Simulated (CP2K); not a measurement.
**MgSe under changes of volume**

One of the cells (26.170 Å³/atom); the others are scaled copies at fixed shape and fractional positions:

```
CELL_PARAMETERS angstrom
4.19870 0.00000 0.00000
2.09935 3.63618 0.00000
2.09935 1.21206 3.42822
ATOMIC_POSITIONS crystal
Se 0.75000 0.75000 0.75000
Mg 0.00000 0.00000 0.00000
```

The cell comes from a database or a generator and needn't be the stable form of this composition.

| Property | Result |
| --- | --- |
| Program | CP2K 2026.2 |
| Functional | r2SCAN |
| Potentials or basis | POTENTIAL_UZH Se GTH-SCAN-q6, Mg GTH-SCAN-q10; TZVP-MOLOPT-SCAN-GTH basis |
| Density cutoff | 19048 eV |
| k mesh | 8 × 8 × 8 |
| Occupations | fermi-dirac, width 0.01 eV |
| Spin | no spin polarisation |

```tsv
volume (Å³/atom)	energy over the lowest point (meV/atom)	pressure (GPa)	gap on the mesh (eV)
24.600	26.44	4.4	3.47
25.123	14.11	3.1	3.36
25.646	5.83	1.9	3.26
26.170	1.25	0.9	3.17
26.693	0.00	-0.1	3.08
27.216	1.76	-1.0	2.99
27.740	?	?	?
```

Task: What does the run at 27.740 Å³/atom give?

Result: Energy over the lowest point 7.30 meV/atom; pressure -1.8 GPa; gap on the mesh 2.90 eV.

Worked out: A Birch-Murnaghan fit of order 3 (a polynomial in V^(-2/3)) to the other rows has its minimum at 26.64 Å³/atom with B0 = V·E''(V) = 47 GPa and B' = 4.1. It gives 6.26 meV/atom at 27.740 Å³/atom, against the run's 7.30, and -dE/dV = -1.8 GPa, against -1.8. A straight line through the other rows of the gap, of slope -4.71 eV per unit of ln V (its deformation potential), extrapolates to 2.90 eV, against the run's 2.90.

Energies are extrapolated to zero smearing.

Caveats: the basis of atomic orbitals isn't converged, which shifts pressures, moduli and gaps.

Spin-orbit coupling on Se is left out.

Time and hardware: 7 timed runs behind this (r2SCAN single point; inputs of 2 atoms) took 40 to 62 s of wall time each (median 43 s), on one thread of Intel Xeon Platinum 8488C (Sapphire Rapids). Launch command: `OMP_NUM_THREADS=1 cp2k.psmp -i mgse_eos.inp -o mgse_eos.out`. The hosts were shared, so the times are rough.
